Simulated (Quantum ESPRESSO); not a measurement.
## VRu: equation of state with PBE

VRu:

```
Ru V
1.0
     2.94400    0.00000    0.00000
     0.00000    2.94400    0.00000
     0.00000    0.00000    3.12600
Ru V
1 1
Direct
  0.00000 0.00000 0.00000
  0.50000 0.50000 0.50000
```

```json
{
 "Program": "Quantum ESPRESSO 7.5",
 "Task": "equation of state",
 "Functional": "PBE",
 "Potentials or basis": "SSSP 1.3 efficiency PBE",
 "Cutoff": "816 eV",
 "Density cutoff": "5987 eV",
 "k mesh": "9 × 9 × 9",
 "Occupations": "fermi-dirac, width 0.05 eV",
 "Spin": "collinear spin, ferromagnetic start",
 "Starting moments": "[1.0, 2.0] μB"
}
```

* Equilibrium volume: 13.60 Å³/atom
* Bulk modulus at fixed shape and positions: 239 GPa
* Pressure derivative of the bulk modulus: 4.6 (rough: it moves with the points fitted)

Energy against volume, from the lowest point:
```tsv
volume (Å³/atom)	energy (meV/atom)
12.734	46.33
13.005	20.81
13.276	5.84
13.547	0.00
13.818	2.22
14.089	11.91
14.360	28.32
```

All runs of the series together: 7.7 min on 2 threads of Arm Neoverse V2 (shared host).

Caveat: the cell was scaled at fixed shape and fractional positions, which overstates the stiffness of a crystal with free parameters, most of all of layers and chains.
